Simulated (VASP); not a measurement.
## VASP 6.6.1, PBE single-point calculation, Cd₂TeSe (strained database structure)

INCAR

```
ENCUT = 520
SIGMA = 0.02
EDIFF = 1E-7
LWAVE = .FALSE.
NBANDS = 26
GGA = PE
LREAL = .FALSE.
NSW = 0
LASPH = .TRUE.
PREC = Accurate
ISIF = 2
ISMEAR = -1
NELM = 120
LCHARG = .FALSE.
IBRION = -1
```

KPOINTS

```
KPOINTS created by Atomic Simulation Environment
0
Gamma
6 6 4
0 0 0
```

KPOINTS_OPT

```
special points
6
Reciprocal
0.0000000000 0.0000000000 0.0000000000 1
0.0000000000 0.5000000000 0.0000000000 1
0.5000000000 0.5000000000 0.0000000000 1
0.0000000000 0.0000000000 0.5000000000 1
0.0000000000 0.5000000000 0.5000000000 1
0.5000000000 0.5000000000 0.5000000000 1
```

POSCAR

```
Cd Te Se
 1.0000000000000000
     4.5635305093999996    0.0000000000000000    0.0000000000000000
     0.0000000000000000    4.4956462510000001    0.0000000000000000
     0.0000000000000000    0.0000000000000000    6.3241106439000001
 Cd  Te  Se
   2   1   1
Cartesian
  2.2817652546999998  0.0000000000000000  4.8462612960714422
  0.0000000000000000  2.2478231255000001  1.4591905377302845
  0.0000000000000000  0.0000000000000000  3.1713725371361083
  2.2817652546999998  2.2478231255000001  0.0093415949121651
```

VASP ran with the recommended PBE PAW datasets (36 valence electrons in the cell).

Command

```
mpirun -np 1 vasp_std
```

OSZICAR

```
N       E                     dE             d eps       ncg     rms          rms(c)
DAV:   1     0.228667086416E+03    0.22867E+03   -0.16539E+04  2496   0.122E+03
DAV:   2     0.838565913274E+00   -0.22783E+03   -0.22088E+03  2756   0.295E+02
DAV:   3    -0.107586834632E+02   -0.11597E+02   -0.11536E+02  2930   0.669E+01
DAV:   4    -0.108831863726E+02   -0.12450E+00   -0.12444E+00  3102   0.629E+00
DAV:   5    -0.108842646739E+02   -0.10783E-02   -0.10783E-02  2882   0.542E-01    0.755E+00
DAV:   6    -0.102744133644E+02    0.60985E+00   -0.10935E+00  2792   0.973E+00    0.615E+00
DAV:   7    -0.102472000188E+02    0.27213E-01   -0.42684E-01  2680   0.317E+00    0.248E+00
DAV:   8    -0.102469969398E+02    0.20308E-03   -0.39516E-02  2660   0.189E+00    0.479E-01
DAV:   9    -0.102472865366E+02   -0.28960E-03   -0.68844E-03  2776   0.800E-01    0.152E-01
DAV:  10    -0.102473804550E+02   -0.93918E-04   -0.65003E-04  2580   0.241E-01    0.823E-02
DAV:  11    -0.102474682500E+02   -0.87795E-04   -0.17956E-04  2636   0.765E-02    0.223E-02
DAV:  12    -0.102474637107E+02    0.45393E-05   -0.34602E-05  2710   0.424E-02    0.989E-03
DAV:  13    -0.102474709938E+02   -0.72832E-05   -0.15278E-05  2558   0.299E-02    0.634E-03
DAV:  14    -0.102474708211E+02    0.17271E-06   -0.86721E-07  2908   0.104E-02    0.201E-03
DAV:  15    -0.102474708836E+02   -0.62495E-07   -0.10820E-06  2564   0.542E-03    0.190E-03
DAV:  16    -0.102474709082E+02   -0.24549E-07   -0.55547E-08  1738   0.212E-03
   1 F= -.10247471E+02 E0= -.10247471E+02  d E =-.331469E-06
       N       E                     dE             ncg
DAV:   1     0.412082597595E+04   -0.38663E+04      312
DAV:   2     0.275964647300E+04   -0.13612E+04      364
DAV:   3     0.269407537220E+04   -0.65571E+02      354
DAV:   4     0.269339986804E+04   -0.67550E+00      400
DAV:   5     0.269339405566E+04   -0.58124E-02      354
DAV:   6     0.269339389698E+04   -0.15869E-03      424
DAV:   7     0.269339389436E+04   -0.26175E-05      352
DAV:   8     0.269339389427E+04   -0.91160E-07      306
```

From OUTCAR

```
k-points           NKPTS =     48   k-points in BZ     NKDIM =     48   number of bands    NBANDS=     26

   NELECT =      36.0000    total number of electrons

   dimension x,y,z NGX =    36 NGY =   36 NGZ =   48
   dimension x,y,z NGXF=    72 NGYF=   72 NGZF=   96

  energy-cutoff  :      520.00
  volume of cell :      129.75
      direct lattice vectors                 reciprocal lattice vectors
     4.563530509  0.000000000  0.000000000     0.219128589  0.000000000  0.000000000
     0.000000000  4.495646251  0.000000000     0.000000000  0.222437430  0.000000000
     0.000000000  0.000000000  6.324110644     0.000000000  0.000000000  0.158125001

 k-points in reciprocal lattice and weights: KPOINTS created by Atomic Simulation Env
   0.00000000  0.00000000  0.00000000       0.007
   0.16666667  0.00000000  0.00000000       0.014
   0.33333333  0.00000000  0.00000000       0.014
   0.50000000  0.00000000  0.00000000       0.007
   0.00000000  0.16666667  0.00000000       0.014
   0.16666667  0.16666667  0.00000000       0.028
   0.33333333  0.16666667  0.00000000       0.028
   0.50000000  0.16666667  0.00000000       0.014
   ...

 E-fermi :   1.6305

 k-point     1 :       0.0000    0.0000    0.0000
  band No.  band energies     occupation
      1     -10.9401      2.00000
      2      -9.1986      2.00000
      3      -6.6429      2.00000
      4      -6.6406      2.00000
      5      -6.6327      2.00000
      6      -6.4884      2.00000
      7      -6.4624      2.00000
      8      -6.4563      2.00000
      9      -6.3722      2.00000
     10      -6.3701      2.00000
     11      -6.3262      2.00000
     12      -5.9702      2.00000
     13      -2.5978      2.00000
     14      -0.5177      2.00000
     15      -0.4042      2.00000
     16       1.3427      2.00000
     17       1.3585      2.00000
     18       1.4314      1.99990
     19       1.8271      0.00011
     20       4.2853      0.00000
     21       4.4997      0.00000
     22       6.5345      0.00000
     23       6.5877      0.00000
     24       6.6732      0.00000
     25       9.6591      0.00000
     26      10.1445      0.00000

 k-point     2 :       0.1667    0.0000    0.0000
  band No.  band energies     occupation
      1     -10.9103      2.00000
      2      -9.1727      2.00000
      3      -6.6296      2.00000
      4      -6.6143      2.00000
      5      -6.5943      2.00000
      6      -6.5015      2.00000
      7      -6.4762      2.00000
      8      -6.4409      2.00000
      9      -6.3717      2.00000
     10      -6.3697      2.00000
     11      -6.3353      2.00000
     12      -5.9403      2.00000
     13      -2.5625      2.00000
     14      -0.8948      2.00000
     15      -0.2782      2.00000
     16       0.1104      2.00000
     17       1.0261      2.00000
     18       1.3694      2.00000
     19       2.9163      0.00000
     20       4.6206      0.00000
     21       5.1796      0.00000
     22       6.3472      0.00000
     23       6.8072      0.00000
     24       6.9564      0.00000
     25       9.4282      0.00000
     26       9.8355      0.00000

 k-point     3 :       0.3333    0.0000    0.0000
  band No.  band energies     occupation
      1     -10.8501      2.00000
      2      -9.1194      2.00000
      3      -6.5998      2.00000
      4      -6.5798      2.00000
      5      -6.5227      2.00000
      6      -6.5118      2.00000
      7      -6.4403      2.00000
      8      -6.4021      2.00000
      9      -6.3742      2.00000
     10      -6.3571      2.00000
     11      -6.3539      2.00000
     12      -5.9601      2.00000
     13      -2.4989      2.00000
     14      -1.3410      2.00000
     15      -0.9683      2.00000
     16       0.0363      2.00000
     17       0.2443      2.00000
     18       1.1784      2.00000
     19       3.9255      0.00000
     20       4.8862      0.00000
     21       6.0819      0.00000
     22       6.7835      0.00000
     23       7.1751      0.00000
     24       7.3200      0.00000
     25       8.6740      0.00000
     26       8.7019      0.00000

 k-point     4 :       0.5000    0.0000    0.0000
  band No.  band energies     occupation
      1     -10.8197      2.00000
      2      -9.0920      2.00000
      3      -6.5653      2.00000
      4      -6.5648      2.00000
      5      -6.5498      2.00000
      6      -6.5286      2.00000
      7      -6.3794      2.00000
      8      -6.3786      2.00000
      9      -6.3733      2.00000
     10      -6.3651      2.00000
     11      -6.1781      2.00000
     12      -6.1414      2.00000
     13      -2.1900      2.00000
     14      -2.1224      2.00000
     15      -0.5811      2.00000
     16      -0.5764      2.00000
     17       0.2677      2.00000
     18       1.0060      2.00000
     19       4.4328      0.00000
     20       4.9723      0.00000
     21       6.4014      0.00000
     22       6.7090      0.00000
     23       7.4485      0.00000
     24       7.6707      0.00000
     25       7.8037      0.00000
     26       7.8772      0.00000

 k-point     5 :       0.0000    0.1667    0.0000
  band No.  band energies     occupation
      1     -10.9090      2.00000
      2      -9.1699      2.00000
      3      -6.6312      2.00000
      4      -6.6139      2.00000
      5      -6.5911      2.00000
      6      -6.5055      2.00000
      7      -6.4703      2.00000
      8      -6.4421      2.00000
      9      -6.3733      2.00000
     10      -6.3686      2.00000
     11      -6.3356      2.00000
     12      -5.9347      2.00000
     13      -2.5537      2.00000
     14      -0.8197      2.00000
     15      -0.3857      2.00000
     16       0.1635      2.00000
     17       1.0438      2.00000
     18       1.2959      2.00000
     19       2.8866      0.00000
     20       4.4269      0.00000
     21       5.3982      0.00000
     22       6.3831      0.00000
     23       6.6831      0.00000
     24       7.0058      0.00000
     25       9.4080      0.00000
     26       9.8192      0.00000

 k-point     6 :       0.1667    0.1667    0.0000
  band No.  band energies     occupation
      1     -10.8810      2.00000
      2      -9.1426      2.00000
      3      -6.6021      2.00000
      4      -6.5938      2.00000
      5      -6.5658      2.00000
      6      -6.5004      2.00000
      7      -6.4942      2.00000
      8      -6.4201      2.00000
      9      -6.3787      2.00000
     10      -6.3619      2.00000
     11      -6.3455      2.00000
     12      -5.9134      2.00000
     13      -2.5305      2.00000
     14      -0.7907      2.00000
     15      -0.7217      2.00000
     16      -0.2068      2.00000
     17       0.8217      2.00000
     18       0.8614      2.00000
     19       3.5591      0.00000
     20       5.2568      0.00000
     21       5.4694      0.00000
     22       5.7693      0.00000
     23       7.3908      0.00000
     24       7.4323      0.00000
     25       8.2919      0.00000
     26       8.8681      0.00000

 k-point     7 :       0.3333    0.1667    0.0000
  band No.  band energies     occupation
      1     -10.8244      2.00000
      2      -9.0870      2.00000
      3      -6.5713      2.00000
      4      -6.5580      2.00000
      5      -6.5190      2.00000
      6      -6.5012      2.00000
      7      -6.4487      2.00000
      8      -6.3966      2.00000
      9      -6.3611      2.00000
     10      -6.3542      2.00000
     11      -6.3452      2.00000
     12      -5.9367      2.00000
     13      -2.5032      2.00000
     14      -1.4540      2.00000
     15      -0.9039      2.00000
     16      -0.3301      2.00000
     17       0.2096      2.00000
     18       0.6061      2.00000
     19       4.3827      0.00000
     20       5.3400      0.00000
     21       5.5516      0.00000
     22       6.4707      0.00000
     23       7.0863      0.00000
     24       7.6637      0.00000
     25       8.3270      0.00000
     26       8.6641      0.00000

 k-point     8 :       0.5000    0.1667    0.0000
  band No.  band energies     occupation
      1     -10.7959      2.00000
      2      -9.0586      2.00000
      3      -6.5493      2.00000
      4      -6.5449      2.00000
      5      -6.5324      2.00000
      6      -6.5038      2.00000
      7      -6.4146      2.00000
      8      -6.3996      2.00000
      9      -6.3550      2.00000
     10      -6.3535      2.00000
     11      -6.1527      2.00000
     12      -6.0979      2.00000
     13      -2.2418      2.00000
     14      -2.1944      2.00000
     15      -0.5375      2.00000
     16      -0.4962      2.00000
     17      -0.0996      2.00000
     18       0.4523      2.00000
     19       4.8941      0.00000
     20       5.2312      0.00000
     21       5.7758      0.00000
     22       5.8930      0.00000
     23       7.0019      0.00000
     24       7.3275      0.00000
     25       9.1093      0.00000
     26       9.2783      0.00000

 ...

  Total        0.3165810      0.8092273      0.6628837      0.0000000      0.0000000      0.0000000
  in kB        3.9093354      9.9928319      8.1856921      0.0000000      0.0000000      0.0000000
  external PRESSURE =       7.3626198 kB  Pullay stress =       0.0000000 kB

 POSITION                                       TOTAL-FORCE (eV/Angst)
 -----------------------------------------------------------------------------------
      2.28177      0.00000      4.84626         0.000000      0.000000     -0.029242
      0.00000      2.24782      1.45919         0.000000      0.000000      0.026528
      0.00000      0.00000      3.17137         0.000000      0.000000      0.000746
      2.28177      2.24782      0.00934         0.000000      0.000000      0.001968
 -----------------------------------------------------------------------------------
    total drift:                                0.000000     -0.000000     -0.000025

  FREE ENERGIE OF THE ION-ELECTRON SYSTEM (eV)
  ---------------------------------------------------
  free  energy   TOTEN  =       -10.2474709082 eV

  energy  without entropy=      -10.2474705767  energy(sigma->0) =      -10.24747074
```

* gap between bands v and c: 0.40 eV
* least direct gap: 0.40 eV
* pressure: 0.7 GPa
* largest force: 0.03 eV/Å

Band v is the last that the valence electrons fill when counted band by band, and c is the next.

The run took about 2.5 min on one core of a shared host (Intel Xeon Platinum 8488C) and held 0.4 GiB at most.
